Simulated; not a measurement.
## ThS: a sweep of one setting

```
CELL_PARAMETERS angstrom
0.00000 2.84100 2.84100
2.84100 0.00000 2.84100
2.84100 2.84100 0.00000
ATOMIC_POSITIONS crystal
Th 0.00000 0.00000 0.00000
S 0.50000 0.50000 0.50000
```

Atoms are numbered in the order listed.

The cell is COD entry 9008744, as deposited and not checked against the literature; nothing was relaxed.

No spin–orbit coupling, which matters for the heavy atoms here.

All numbers below come from DFT, PBE, PAW with the program's default frozen-core files, scalar-relativistic.

Numerical set-up: a Γ-centred 7×7×7 k mesh, Fermi–Dirac smearing of 0.03 eV, cutoff 420 eV, no spin polarisation. One setting is then changed at a time.

P includes the program's estimate of the Pulay (finite-basis) term, listed apart; without it the pressure would be far more sensitive to the cutoff.

| PAW cutoff (eV) | free energy less the base's (meV/atom) | P (GPa) | Pulay term in P (GPa) |
| --- | --- | --- | --- |
| 420 (base) | 0.0 | 2.05 | 0.02 |
| 150 | 3350 | 3.89 | 40.75 |
| 250 | 265 | 2.34 | 10.51 |
| 300 | 40.7 | 1.87 | 2.23 |
| 350 | 4.4 | 2.06 | 0.35 |
| 800 | -1.0 | 2.04 | 0.00 |

Timing: 6 timed runs behind this (inputs of 2 atoms) took 2.1 to 8.9 s of wall time each (median 2.5 s), on one thread of Intel Xeon 6975P-C (Granite Rapids), where recorded. Some hosts were shared, so the times are rough. The program was a development build.
